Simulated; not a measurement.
## Be$_{2}$C: excitons and shallow donors from band masses and screening

Computed with DFT PBE, scalar-relativistic, plane waves, PAW.

Settings: cutoff 420 eV, Γ-centred mesh 12×12×12 on the computed 3-atom cell, Gaussian smearing of 0.02 eV; no spin polarisation.

Relaxed cell: Fm-3m, a = 4.328 Å, b = 4.328 Å, c = 4.328 Å, α = 90.00°, β = 90.00°, γ = 90.00°, 3 atoms in the primitive cell. Whether it is the stable form of this composition wasn't checked.

The calculation gives a Kohn–Sham gap of 1.17 eV, an electron mass of 0.299 mₑ and a hole mass of 0.299 mₑ (harmonic means over x, y, z and over the bands degenerate at each edge), and ε∞ = 7.24 (independent particles, mean of the diagonal).

Problem. Estimate the binding energy and radius of a Wannier–Mott exciton and of a shallow donor, and say whether the hydrogenic model can hold.

Solution. The reduced mass is μ = mₙmₕ/(mₙ + mₕ) = 0.15 mₑ, with mₙ and mₕ the band masses. With E_b = 13.606 eV × μ/ε² and a = 0.529 Å × ε/μ (μ in mₑ) the exciton has E_b = 39 meV and a = 26 Å. For a donor μ is the electron mass: 78 meV and 12.8 Å. The exciton's radius is 8 times the shortest lattice vector (3.06 Å), so the continuum picture is reasonable. In a polar crystal the ions screen too, so a state bound more weakly than an optical phonon feels the larger static constant, which lowers the energy and widens the orbit. The other way, the small Kohn–Sham gap and the missing local fields make ε∞ too large and the masses tend to be too light, which underbinds. The edges lie at different points of the zone, so the exciton is indirect.

Cost: 4 runs of about 0.45 core-minutes in all, on Intel Xeon 6975P-C (Granite Rapids) (shared hosts).